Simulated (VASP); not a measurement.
# GaSe in VASP: a series of runs

The runs below take GaSe through single point, with PBE.

All numbers are computed with VASP 6.6.1; they aren't measurements. Logs are shortened: lines on timing, memory, paths and dates and some standing lists are left out, and cuts for length are marked.

### 1 Starting point

The cell holds a slab with vacuum, 4 atoms: a = 3.742 Å, b = 3.742 Å, c = 26.776 Å, α = 90.00°, β = 90.00°, γ = 120.00°.

### 2 Single point, PBE

The input, INCAR:

```
SYSTEM = GaSe
ALGO = Normal ; DIPOL = 0.5 0.5 0.500
EDIFF = 1E-7 ; ENCUT = 650
GGA = PE ; IDIPOL = 3
ISIF = 2 ; ISMEAR = 0
LASPH = .TRUE. ; LCHARG = .FALSE.
LDIPOL = .TRUE. ; LREAL = .FALSE.
LVACPOTAV = .TRUE. ; LVHAR = .TRUE.
LWAVE = .FALSE. ; NBANDS = 31
NELM = 120 ; PREC = Accurate
SIGMA = 0.05
```

The input, KPOINTS:

```
k-points
0
G
  9 9 1
  0 0 0
```

The input, POSCAR:

```
GaSe
1.0
    3.7420000000      0.0000000000      0.0000000000
   -1.8710000000      3.2406670600      0.0000000000
    0.0000000000      0.0000000000     26.7757000000
Se Ga
2 2
Direct
    0.3333333333      0.6666666667      0.4108202587
    0.3333333333      0.6666666667      0.5891797413
    0.6666666667      0.3333333333      0.4565991926
    0.6666666667      0.3333333333      0.5434008074
```

Potentials or basis: VASP PAW PBE potentials, release 64 (Se, Ga_d).

On the command line:

```console
> cat potpaw_PBE.64/Se/POTCAR potpaw_PBE.64/Ga_d/POTCAR > POTCAR
> mpirun -np 1 vasp_std > vasp.out
```

OUTCAR:

```text
SYSTEM = GaSe
   EDIFF = 1E-7
   ENCUT = 650
   GGA = PE
   ISIF = 2
   ISMEAR = 0
   LASPH = .TRUE.
   LREAL = .FALSE.
   NELM = 120
   PREC = Accurate

 Found     12 irreducible k-points:

 Following reciprocal coordinates:
            Coordinates               Weight
  0.000000  0.000000  0.000000      1.000000
  0.111111  0.000000  0.000000      6.000000
  0.222222  0.000000  0.000000      6.000000
  0.333333  0.000000  0.000000      6.000000
  0.444444  0.000000  0.000000      6.000000
  0.111111  0.111111  0.000000      6.000000
   k-points           NKPTS =     12   k-points in BZ     NKDIM =     12   number of bands    NBANDS=     31
   number of dos      NEDOS =    301   number of ions     NIONS =      4
   total plane-waves  NPLWV = 229376
   dimension x,y,z NGX =    32 NGY =   32 NGZ =  224
   dimension x,y,z NGXF=    64 NGYF=   64 NGZF=  448
   ions per type =               2   2
   NGX,Y,Z   is equivalent  to a cutoff of  14.22, 14.22, 13.91 a.u.
   NGXF,Y,Z  is equivalent  to a cutoff of  28.43, 28.43, 27.82 a.u.
 SYSTEM =  GaSe
   PREC   = accura    normal or accurate (medium, high low for compatibility)
   ISTART =      0    job   : 0-new  1-cont  2-samecut
   ICHARG =      2    charge: 1-file 2-atom 10-const
   ISPIN  =      1    spin polarized calculation?
   LNONCOLLINEAR =      F non collinear calculations
   LSORBIT =      F    spin-orbit coupling
   LASPH  =      T    aspherical Exc in radial PAW
   ENCUT  =  650.0 eV  47.77 Ry    6.91 a.u.   7.78  7.78 55.66*2*pi/ulx,y,z
   NELM   =    120;   NELMIN=  2; NELMDL= -5     # of ELM steps
   EDIFF  = 0.1E-06   stopping-criterion for ELM
   LREAL  =      F    real-space projection
   EDIFFG = 0.1E-05   stopping-criterion for IOM
   NSW    =      0    number of steps for IOM
   IBRION =     -1    ionic relax: 0-MD 1-quasi-New 2-CG
   NFREE  =      0    steps in history (QN), initial steepest desc. (CG)
   ISIF   =      2    stress and relaxation
   ISYM   =      2    0-nonsym 1-usesym 2-fastsym
   POTIM  = 0.5000    time-step for ionic-motion
   TEBEG  =    0.0;   TEEND  =   0.0 temperature during run
   PSTRESS=    0.0 pullay stress
   NELECT =      38.0000    total number of electrons
   NUPDOWN=      -1.0000    fix difference up-down
   EMIN   =  10.00;   EMAX   =-10.00  energy-range for DOS
   EFERMI =   0.00;   METHOD = LEGACY
   ISMEAR =     0;   SIGMA  =   0.05  broadening in eV -4-tet -1-fermi 0-gaus
   EFERMI_NEDOS =   21; number of points for ismear=-14 and -15
   IALGO  =     38    algorithm
   IMIX   =      4    mixing-type and parameters
     AMIX     =   0.40;   BMIX     =  1.00
     AMIX_MAG =   1.60;   BMIX_MAG =  1.00
  volume/ion in A,a.u.               =      81.17       547.79
  Fermi-wavevector in a.u.,A,eV,Ry     =   0.800773  1.513242  8.724575  0.641238
  Thomas-Fermi vector in A             =   1.908133
   LORBIT       =      0    0 simple, 1 ext, 2 COOP (PROOUT), +10 PAW based schemes
   GGA     = PE    functional components
   LHFCALC =     F    Hartree Fock is set to
   AEXX    =    0.0000 exact exchange contribution
   IVDW    =     0    specifies the selected vdW correction
   LEPSILON=     F    determine dielectric tensor
   LRPA    =     F    only Hartree local field effects (RPA)
 non-spin polarized calculation
 Gauss-broadening in eV      SIGMA  =   0.05
  energy-cutoff  :      650.00
  volume of cell :      324.70
 maximum number of plane-waves:     12253
 NGX is ok and might be reduce to    32
   NGX = 15   NGY = 15   NGZ =111

 number of electron      37.9999986 magnetization

 dipolmoment           0.000000      0.000000     -0.000000 electrons x Angstroem

 Free energy of the ion-electron system (eV)
  ---------------------------------------------------
  ext. energy  EPLUGINS =         0.00000000
  ---------------------------------------------------
  free energy    TOTEN  =       -15.07290832 eV

  energy without entropy =      -15.07290832  energy(sigma->0) =      -15.07290832

 E-fermi :  -3.2001     XC(G=0):  -3.1497

 val. band max:       -3.4332744501   @ k =   0.1111   0.0000   0.0000
 cond. band min:      -1.0462451641   @ k =   0.0000   0.0000   0.0000
 fundamental gap:      2.3870292860
 Fermi energy:        -3.2000529563

 k-point     1 :       0.0000    0.0000    0.0000
  band No.  band energies     occupation
      1     -17.7813      2.00000
      2     -17.5982      2.00000
      3     -17.5982      2.00000
      4     -17.5167      2.00000
      5     -17.5167      2.00000
      6     -17.4897      2.00000
      7     -17.4897      2.00000
      8     -17.3174      2.00000
      9     -17.3174      2.00000
     10     -17.2796      2.00000
     11     -16.5731      2.00000
     12     -16.3299      2.00000
     13      -9.6790      2.00000
     14      -6.6548      2.00000
     15      -3.6858      2.00000
     16      -3.6858      2.00000
     17      -3.5385      2.00000
     18      -3.5385      2.00000
     19      -3.5257      2.00000
     20      -1.0462      0.00000
     21      -0.0647      0.00000
     22       1.4636      0.00000
     23       1.4636      0.00000
     24       2.1414      0.00000
     25       2.1456      0.00000
     26       2.7207      0.00000
     27       3.1466      0.00000
     28       3.1466      0.00000
     29       3.2275      0.00000
     30       3.9580      0.00000
     31       4.2101      0.00000

 k-point     2 :       0.1111    0.0000    0.0000
  band No.  band energies     occupation
      1     -17.7795      2.00000
      2     -17.6278      2.00000
      3     -17.5985      2.00000
      4     -17.5214      2.00000
      5     -17.5170      2.00000
      6     -17.5117      2.00000
      7     -17.4846      2.00000
      8     -17.3443      2.00000
      9     -17.3183      2.00000
     10     -17.2472      2.00000
     11     -16.4311      2.00000
     12     -16.1995      2.00000
     13      -9.6074      2.00000
     14      -6.6636      2.00000
     15      -4.6023      2.00000
     16      -4.4007      2.00000
     17      -3.8972      2.00000
     18      -3.7195      2.00000
     19      -3.4333      2.00000
     20      -0.3336      0.00000
     21       0.4421      0.00000
     22       1.1268      0.00000
     23       1.6584      0.00000
     24       2.2112      0.00000
     25       2.3508      0.00000
     26       2.8343      0.00000
     27       2.9003      0.00000
     28       3.4543      0.00000
     29       3.5035      0.00000
     30       4.1186      0.00000
     31       4.3165      0.00000

 k-point     3 :       0.2222    0.0000    0.0000
  band No.  band energies     occupation
      1     -17.7755      2.00000
      2     -17.6870      2.00000
      3     -17.5996      2.00000
      4     -17.5740      2.00000
      5     -17.5298      2.00000
      6     -17.4983      2.00000
      7     -17.4716      2.00000
      8     -17.3640      2.00000
      9     -17.3207      2.00000
     10     -17.2138      2.00000
     11     -16.0592      2.00000
     12     -15.8546      2.00000
     13      -9.4854      2.00000
     14      -7.0487      2.00000
     15      -5.9166      2.00000
     16      -5.2957      2.00000
     17      -4.3511      2.00000
     18      -4.1189      2.00000
     19      -3.5270      2.00000
     20      -0.3507      0.00000
     21       0.0507      0.00000
     22       1.8922      0.00000
     23       1.9290      0.00000
     24       2.1606      0.00000
     25       2.8337      0.00000
     26       2.8990      0.00000
     27       3.4033      0.00000
     28       3.9087      0.00000
     29       4.2657      0.00000
     30       4.4278      0.00000
     31       4.8854      0.00000

 k-point     4 :       0.3333    0.0000    0.0000
  band No.  band energies     occupation
      1     -17.7741      2.00000
      2     -17.7350      2.00000
      3     -17.6235      2.00000
      4     -17.6016      2.00000
      5     -17.5379      2.00000
      6     -17.4823      2.00000
      7     -17.4565      2.00000
      8     -17.3736      2.00000
      9     -17.3236      2.00000
     10     -17.1914      2.00000
     11     -15.5784      2.00000
     12     -15.4122      2.00000
     13      -9.6180      2.00000
     14      -8.0585      2.00000
     15      -6.6153      2.00000
     16      -5.2558      2.00000
     17      -4.7761      2.00000
     18      -4.5018      2.00000
     19      -3.9919      2.00000
     20      -0.8560      0.00000
     21      -0.4008      0.00000
     22       1.5788      0.00000
     23       1.7998      0.00000
     24       1.9663      0.00000
     25       3.4505      0.00000
     26       3.4822      0.00000
     27       4.2269      0.00000
     28       4.6977      0.00000
     29       4.7640      0.00000
     30       4.9438      0.00000
     31       5.7931      0.00000

 k-point     5 :       0.4444    0.0000    0.0000
  band No.  band energies     occupation
      1     -17.7818      2.00000
      2     -17.7523      2.00000
      3     -17.6501      2.00000
      4     -17.6032      2.00000
      5     -17.5430      2.00000
      6     -17.4715      2.00000
      7     -17.4465      2.00000
      8     -17.3780      2.00000
      9     -17.3256      2.00000
     10     -17.1797      2.00000
     11     -15.2006      2.00000
     12     -15.0731      2.00000
     13      -9.9914      2.00000
     14      -8.8081      2.00000
     15      -6.5278      2.00000
     16      -5.0186      2.00000
     17      -5.0080      2.00000
     18      -4.7231      2.00000
     19      -4.6347      2.00000
     20      -0.9459      0.00000
     21      -0.8285      0.00000
     22       1.2226      0.00000
     23       1.3271      0.00000
     24       1.9064      0.00000
     25       3.8776      0.00000
     26       4.5930      0.00000
     27       4.8613      0.00000
     28       5.0857      0.00000
     29       5.4841      0.00000
     30       5.8282      0.00000
     31       6.0639      0.00000

 k-point     6 :       0.1111    0.1111    0.0000
  band No.  band energies     occupation
      1     -17.7765      2.00000
      2     -17.6704      2.00000
      3     -17.5999      2.00000
      4     -17.5578      2.00000
      5     -17.5263      2.00000
      6     -17.5037      2.00000
      7     -17.4763      2.00000
      8     -17.3596      2.00000
      9     -17.3203      2.00000
     10     -17.2216      2.00000
     11     -16.1752      2.00000
     12     -15.9622      2.00000
     13      -9.5069      2.00000
     14      -6.8480      2.00000
     15      -5.5106      2.00000
     16      -5.1067      2.00000
     17      -4.4089      2.00000
     18      -4.1440      2.00000
     19      -3.4529      2.00000
     20       0.2620      0.00000
     21       0.3434      0.00000
     22       1.0983      0.00000
     23       2.1248      0.00000
     24       2.1882      0.00000
     25       2.6869      0.00000
     26       2.9613      0.00000
     27       3.2413      0.00000
     28       3.4719      0.00000
     29       3.8137      0.00000
     30       4.3299      0.00000
     31       4.9297      0.00000

 [... further k-points ...]

------------------------ aborting loop because EDIFF is reached ----------------------------------------

  FORCE on cell =-STRESS in cart. coord.  units (eV):
  Direction    XX          YY          ZZ          XY          YZ          ZX
  --------------------------------------------------------------------------------------
  -------------------------------------------------------------------------------------
  Total        1.0979616      1.0979616      2.3827699      0.0000000      0.0000000      0.0000000
  in kB        5.4177467      5.4177467     11.7574637      0.0000000      0.0000000      0.0000000
  external PRESSURE =       7.5309857 kB  Pullay stress =       0.0000000 kB

 VOLUME and BASIS-vectors are now :
 -----------------------------------------------------------------------------
  energy-cutoff  :      650.00
  volume of cell :      324.70
      direct lattice vectors                 reciprocal lattice vectors
     3.742000000  0.000000000  0.000000000     0.267236772  0.154289222  0.000000000
    -1.871000000  3.240667060  0.000000000     0.000000000  0.308578444  0.000000000
     0.000000000  0.000000000 26.775700000     0.000000000  0.000000000  0.037347296

 POSITION                                       TOTAL-FORCE (eV/Angst)
 -----------------------------------------------------------------------------------
     -0.00000      2.16044     11.00000        -0.000000      0.000000      0.111648
     -0.00000      2.16044     15.77570        -0.000000      0.000000     -0.111648
      1.87100      1.08022     12.22576        -0.000000      0.000000     -1.259312
      1.87100      1.08022     14.54994         0.000000     -0.000000      1.259312
 -----------------------------------------------------------------------------------
    total drift:                               -0.000001      0.000001      0.000000

  FREE ENERGIE OF THE ION-ELECTRON SYSTEM (eV)
  ---------------------------------------------------
  free  energy   TOTEN  =       -15.0729083189 eV

  energy  without entropy=      -15.0729083189  energy(sigma->0) =      -15.07290832

 vacuum level on the upper side and lower side of the slab         2.533         2.533
```

Wall time 3.8 min (1 thread of Intel Xeon 6975P-C (Granite Rapids), shared host); peak memory 0.59 GiB.

These settings aren't checked as converged: the numbers below hold their error.

Results:

| Property | Result |
| --- | --- |
| Free energy | -15.0729 eV |
| Largest force | 1.259 eV/Å |
| Band gap on the k mesh | 2.39 eV, indirect (least direct gap 2.48 eV) |
| Ionisation potential of the upper face | 5.97 eV |

### 3 Single point, PBE

This run uses another cell than the first one, of 69.05 Å³/atom, 0.851 times its volume.

Edit INCAR of step 2 so:

```diff
@@ -2,3 +2,3 @@
 ALGO = Normal ; DIPOL = 0.5 0.5 0.500
-EDIFF = 1E-7 ; ENCUT = 650
+EDIFF = 1E-7 ; ENCUT = 520
 GGA = PE ; IDIPOL = 3
```

KPOINTS is that of step 2.

The input, POSCAR:

```
GaSe
1.0
    3.7420000000      0.0000000000      0.0000000000
   -1.8710000000      3.2406670600      0.0000000000
    0.0000000000      0.0000000000     22.7757000000
Se Ga
2 2
Direct
    0.3333333333      0.6666666667      0.3951579973
    0.3333333333      0.6666666667      0.6048420027
    0.6666666667      0.3333333333      0.4489768920
    0.6666666667      0.3333333333      0.5510231080
```

Potentials or basis: VASP PAW PBE potentials, release 64 (Se, Ga_d).

On the command line:

```console
> cat potpaw_PBE.64/Se/POTCAR potpaw_PBE.64/Ga_d/POTCAR > POTCAR
> mpirun -np 1 vasp_std > vasp.out
```

It took 2.3 min on 1 thread of Intel Xeon 6975P-C (Granite Rapids), shared host; peak memory 0.39 GiB.

The run converged, but some of its settings lie outside the range that counts as converged, so its numbers aren't taken as properties of the slab.

What came out:

```yaml
Free_energy: -15.0733 eV
Largest_force: 1.259 eV/Å
Band_gap_on_the_k_mesh: 2.39 eV, indirect (least direct gap 2.48 eV)
Ionisation_potential_of_the_upper_face: 5.97 eV
```

### 4 Single point, PBE

This run uses another cell than the first one, of 50.86 Å³/atom, 0.627 times its volume.

Edit INCAR of step 3 so:

```diff
@@ -2,3 +2,3 @@
 ALGO = Normal ; DIPOL = 0.5 0.5 0.500
-EDIFF = 1E-7 ; ENCUT = 520
+EDIFF = 1E-7 ; ENCUT = 400
 GGA = PE ; IDIPOL = 3
```

The input, KPOINTS:

```
k-points
0
G
  3 3 1
  0 0 0
```

The input, POSCAR:

```
GaSe
1.0
    3.7420000000      0.0000000000      0.0000000000
   -1.8710000000      3.2406670600      0.0000000000
    0.0000000000      0.0000000000     16.7757000000
Se Ga
2 2
Direct
    0.3333333333      0.6666666667      0.3576601871
    0.3333333333      0.6666666667      0.6423398129
    0.6666666667      0.3333333333      0.4307279577
    0.6666666667      0.3333333333      0.5692720423
```

On the command line:

```console
> cat potpaw_PBE.64/Se/POTCAR potpaw_PBE.64/Ga_d/POTCAR > POTCAR
> mpirun -np 1 vasp_std > vasp.out
```

It took 22 s on 1 thread of Intel Xeon 6975P-C (Granite Rapids), shared host; peak memory 0.24 GiB.

These settings aren't checked as converged: the numbers below hold their error.

What came out:

- Free energy: -14.5805 eV
- Largest force: 1.257 eV/Å
- Band gap on the k mesh: 2.45 eV, direct
- Ionisation potential of the upper face: 5.95 eV

Caveat: the k mesh is coarse (spacing up to 0.65 Å⁻¹), so the values aren't converged.

### 5 Single point, PBE

This run uses another cell than the first one, of 50.86 Å³/atom, 0.627 times its volume.

Edit INCAR of step 4 so:

```diff
@@ -2,3 +2,3 @@
 ALGO = Normal ; DIPOL = 0.5 0.5 0.500
-EDIFF = 1E-7 ; ENCUT = 400
+EDIFF = 1E-7 ; ENCUT = 520
 GGA = PE ; IDIPOL = 3
```

KPOINTS is that of step 4.

POSCAR is that of step 4.

On the command line:

```console
> cat potpaw_PBE.64/Se/POTCAR potpaw_PBE.64/Ga_d/POTCAR > POTCAR
> mpirun -np 1 vasp_std > vasp.out
```

Run time: 33 s. Hardware: 1 thread of Intel Xeon 6975P-C (Granite Rapids), shared host; peak memory 0.29 GiB.

The run converged, but some of its settings lie outside the range that counts as converged, so its numbers aren't taken as properties of the slab.

Results:

```
Free energy                            : -14.5826 eV
Largest force                          : 1.258 eV/Å
Band gap on the k mesh                 : 2.45 eV, direct
Ionisation potential of the upper face : 5.95 eV
```

Caveat: the k mesh is coarse (spacing up to 0.65 Å⁻¹), so the values aren't converged.

### 6 Single point, PBE

This run uses another cell than the first one, of 26.60 Å³/atom, 0.328 times its volume.

Edit INCAR of step 5 so:

```diff
@@ -2,3 +2,3 @@
 ALGO = Normal ; DIPOL = 0.5 0.5 0.500
-EDIFF = 1E-7 ; ENCUT = 520
+EDIFF = 1E-7 ; ENCUT = 460
 GGA = PE ; IDIPOL = 3
```

The input, KPOINTS:

```
k-points
0
G
  7 7 1
  0 0 0
```

The input, POSCAR:

```
GaSe
1.0
    3.7420000000      0.0000000000      0.0000000000
   -1.8710000000      3.2406670600      0.0000000000
    0.0000000000      0.0000000000      8.7757000000
Se Ga
2 2
Direct
    0.3333333333      0.6666666667      0.2279020477
    0.3333333333      0.6666666667      0.7720979523
    0.6666666667      0.3333333333      0.3675789965
    0.6666666667      0.3333333333      0.6324210035
```

Potentials or basis: VASP PAW PBE potentials, release 64 (Se, Ga_d).

On the command line:

```console
> cat potpaw_PBE.64/Se/POTCAR potpaw_PBE.64/Ga_d/POTCAR > POTCAR
> mpirun -np 1 vasp_std > vasp.out
```

Wall time 29 s (1 thread of Intel Xeon 6975P-C (Granite Rapids), shared host); peak memory 0.22 GiB.

The run converged, but some of its settings lie outside the range that counts as converged, so its numbers aren't taken as properties of the slab.

What came out:

```yaml
Free_energy: -15.0794 eV
Largest_force: 1.467 eV/Å
Band_gap_on_the_k_mesh: 2.37 eV, indirect (least direct gap 2.83 eV)
```
